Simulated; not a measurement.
Runs of the program on ScAs. Symmetry: Fm-3m, No. 225, cubic system. Conventional cell: a = 5.464 Å, b = 5.464 Å, c = 5.464 Å, α = 90.00°, β = 90.00°, γ = 90.00°. Around As (site symmetry m-3m) lie 6 Sc at 2.73 Å. Sc (site symmetry m-3m) is surrounded by 6 As at 2.73 Å.

```csv
task,level,cell,k mesh,cutoff (eV),pressure (GPa),relaxed volume (Å³/atom)
relaxation of cell and atoms,PBEsol+D3(BJ),relaxed,8 × 8 × 8,-,0.0,(a)
band structure,revPBE,as given,8 × 8 × 8,235,(b),-
relaxation of cell and atoms,PBEsol+D4,relaxed,8 × 8 × 8,-,0.0,19.43
band structure,RPBE,as given,8 × 8 × 8,235,3.4,-
relaxation of cell and atoms,RPBE,relaxed,8 × 8 × 8,-,0.0,21.21
band structure,BLYP,as given,8 × 8 × 8,233,4.8,-
relaxation of cell and atoms,BLYP,relaxed,8 × 8 × 8,-,0.0,21.54
```

Alike in all rows: potentials or basis all-electron LAPW, scalar-relativistic; no spin polarisation; smearing fermi-dirac 0.05 eV; basis error allowed 0.001 eV/atom.

Task: Fill in the values left out.

Result: (a) 19.03; (b) 2.8.

The runs don't all hold the same shells in valence.

Runs at the PBE level aren't shown here.

Time and hardware: 7 timed runs behind this (inputs of 2 atoms) took 8.9 to 25 s of wall time each (median 21 s), on one thread of Arm Neoverse V1 or Intel Xeon Platinum 8259CL (Skylake/Cascade Lake). The hosts were shared, and the program was a development build.
